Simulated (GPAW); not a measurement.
Crystal: FeO (Wuestite).

```
CELL_PARAMETERS angstrom
0.00000 4.31080 4.31080
2.15540 0.00000 2.15540
2.15540 2.15540 0.00000
ATOMIC_POSITIONS crystal
Fe 0.00000 0.00000 0.00000
Fe 0.50000 0.00000 0.00000
O 0.25000 0.50000 0.50000
O 0.75000 0.50000 0.50000
```

Base run:

```yaml
Program: GPAW 26.7.0
Functional: PBEsol
Potentials_or_basis: PAW data sets generated in the run's folder for this functional
Cutoff: 800 eV
Basis: pw
k_mesh: 11 × 11 × 11
Occupations: fermi-dirac, width 0.05 eV
Spin: collinear spin, ferromagnetic start
Starting_moments: "[3.0, 3.0, 0.0, 0.0] μB"
```

Its results: band gap on the k mesh none (metal or under the smearing width); pressure -7.0 GPa.

Q: The run is repeated on the same cell with these changes: spin from collinear spin, ferromagnetic start to no spin polarisation. What comes out?

A: Band gap on the k mesh none (metal or under the smearing width); pressure -32.6 GPa.

Caveats: semilocal functionals often make such compounds metallic where correlation or magnetic order opens a gap, which also shifts bond lengths; the pressure on the cell as given is tens of GPa (some runs).

Timing: of two timed runs behind this (PBEsol single point; inputs of 4 atoms), the shorter took 3 min of wall time and the longer 5.5 min, on one thread of AMD EPYC 9R45 (Zen 5). The hosts were shared with other jobs.
